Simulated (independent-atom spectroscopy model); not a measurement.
In₂Te₃: electron backscattering and penetration

Material: In₂Te₃, density 6.345 g/cm³ (from a DFT-relaxed cell). Monte Carlo simulation with 6000 electron tracks, free-atom Dirac elastic cross sections and the Joy-Luo stopping power; no straggling, secondaries or channelling.

Beam tilt 0° from the normal.

| beam (keV) | backscatter coefficient | mean exit energy / beam energy | depth holding 99 % of tracks (nm) | median deposition depth (nm) | radius holding 90 % of exits (nm) |
| --- | --- | --- | --- | --- | --- |
| 2 | 0.39 | 0.73 | 52 | 15 | 23 |
| 10 | 0.40 | 0.74 | 510 | 150 | 260 |
| 20 | 0.40 | 0.74 | 1500 | 450 | 840 |

Run: 1.2 s of CPU time on 1 thread of Intel(R) Xeon(R) Processor @ 2.60GHz (shared host), peak memory 0.87 GiB.
